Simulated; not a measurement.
Structure: Ru2Si3 (P-4c2) from a database structure, at its r2SCAN minimum. Around Si lie 5 Ru at 2.33–2.59 Å; around Si lie 4 Ru at 2.30–2.60 Å; around Ru lie 8 Si at 2.43–2.59 Å; around Ru lie 6 Si at 2.30–2.59 Å; around Ru lie 6 Si at 2.33–2.60 Å.

Space group P-4c2 (No. 116). a = 5.568 Å, b = 5.568 Å, c = 8.862 Å, α = 90.00°, β = 90.00°, γ = 90.00°
```json
{"atom": "Si", "site": "4f", "symmetry": "..2", "x": "0.8285", "y": "0.8285", "z": "0.7500"}
{"atom": "Si", "site": "8j", "symmetry": "1", "x": "0.2037", "y": "0.6444", "z": "0.5930"}
{"atom": "Ru", "site": "2c", "symmetry": "-4..", "x": "0.0000", "y": "0.0000", "z": "0.5000"}
{"atom": "Ru", "site": "2b", "symmetry": "2.22", "x": "0.5000", "y": "0.5000", "z": "0.7500"}
{"atom": "Ru", "site": "4i", "symmetry": "2..", "x": "0.0000", "y": "0.5000", "z": "0.8725"}
```

4 runs of a plane-wave code on this cell differ in the functional (and in the settings that go with it). Levels are in eV from each run's valence top; v1 is the last filled band, c1 the first empty one.

Run A, mean stress 0.0 GPa (compression positive):
```
point     v4     v3     v2     v1    c1    c2
    Γ  -1.09  -0.92  -0.80   0.00  0.52  1.06
    X  -0.78  -0.65  -0.61  -0.26  0.72  1.05
    M  -0.79  -0.79  -0.79  -0.74  1.97  2.50
```

Run B, mean stress +3.6 GPa (compression positive):
```
point     v4     v3     v2     v1    c1    c2
    Γ  -1.04  -0.88  -0.77   0.00  0.43  0.94
    X  -0.77  -0.61  -0.60  -0.28  0.63  0.92
    M  -0.77  -0.77  -0.77  -0.71  1.83  2.29
```

Run C, mean stress -3.8 GPa (compression positive):
```
point     v4     v3     v2     v1    c1    c2
    Γ  -1.37  -1.32  -1.03   0.00  1.52  2.01
    X  -1.00  -0.93  -0.86  -0.38  1.75  2.07
    M  -1.07  -1.07  -1.03  -1.03  3.00  3.51
```

Run D, mean stress -3.6 GPa (compression positive):
```
point     v4     v3     v2     v1    c1    c2
    Γ  -1.32  -1.25  -0.99   0.00  0.87  1.36
    X  -0.97  -0.89  -0.83  -0.37  1.10  1.42
    M  -1.02  -1.02  -0.99  -0.99  2.35  2.85
```

Q: Match the runs to PBE, r2SCAN, HSE06, PBE0.

A: A is r2SCAN, B is PBE, C is PBE0, D is HSE06. In order of the gap: PBE 0.43, r2SCAN 0.52, HSE06 0.87, PBE0 1.52 eV. The stress vanishes for r2SCAN, which relaxed the cell.

No spin polarisation and no zero-point or thermal motion.

Spin-orbit coupling is left out.

The program warns that its thresholds are loose for a hybrid's stress.

The meshes of the hybrids are coarse, so their gaps aren't converged to the digits shown.

Wall time of the runs with 20 atoms in the input: r2SCAN single point, 11 s; PBE band structure, 11 s; PBE relaxation, 21 s; r2SCAN relaxation, 32 s; PBE0 single point, 1.8 min; HSE06 single point, 2.2 min. They ran on one NVIDIA H100 GPU, with 2 threads of AMD EPYC 7R13 (Zen 3). Each time covers all that its run computed. The hosts were shared, so the times are rough. The program was a development build.
